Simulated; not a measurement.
Runs of the program on TaS2. It takes space group P6_3/mmc (No. 194, hexagonal). The conventional cell has a = 3.339 Å, b = 3.339 Å, c = 12.551 Å, α = 90.00°, β = 90.00°, γ = 120.00°. Ta (site symmetry -6m2) is surrounded by 6 S at 2.47 Å. S (site symmetry 3m) is surrounded by 3 Ta at 2.47 Å. The cell is a database's computed one.

```tsv
task	level	spin	cell	k mesh	points for each segment of the path	gap on the mesh (eV)	pressure (GPa)	relaxed volume (Å³/atom)	largest force (eV/Å)
relaxation of cell and atoms	RPBE+D4	off	relaxed	9 × 9 × 3	-	none	0.0	(a)	-
band structure	revPBE	off	as given	9 × 9 × 3	14	none	3.3	-	0.26
band structure	PBE	SOC, no magnetisation	as given	7 × 7 × 3	14	none	(b)	-	0.20
band structure	PBEsol	off	as given	9 × 9 × 3	14	none	-2.8	-	0.07
relaxation of cell and atoms	PBEsol	off	relaxed	9 × 9 × 3	-	-	0.0	18.92	-
```

Alike in all rows: potentials or basis built-in PAW; cutoff (eV) 420; smearing fermi-dirac 0.05 eV.

Question: Estimate the missing entries.

Answer: (a) 18.21; (b) 1.4.

Caveats: the PAW data sets come from PBE, with cores solved anew for the run's functional, which leaves a small shift of forces and pressure (some runs); this functional lacks dispersion, which binds the layers, so the pressure and a relaxed spacing across them are unreliable (some runs); the plane-wave basis is chosen anew once the cell has moved, so the energies of steps on either side of that aren't comparable (some runs); spin-orbit coupling is left out, which moves the levels of the heavy elements (some runs).

A k mesh can miss the band edges, and rows without SOC leave out spin-orbit coupling on Ta.

A gap of «none» marks a metal or a gap under the smearing width.

Wall-clock times with 6 atoms in the input: PBEsol band structure, 20 s; revPBE band structure, 27 s; PBEsol cell relaxation, 36 s; RPBE+D4 cell relaxation, 40 s; PBE band structure with spin-orbit coupling, 3.4 min. They ran on 2 threads of Intel Xeon at 2.5 GHz (Skylake/Cascade Lake). Launch command: `dft run input.yaml --threads 2 --pin off --max-ram 5632MiB --backend cpu --events-out ev --progress --plain --runs-dir out`. Each time covers all that its run computed. The hosts were shared, so the times are rough. The program was a development build.
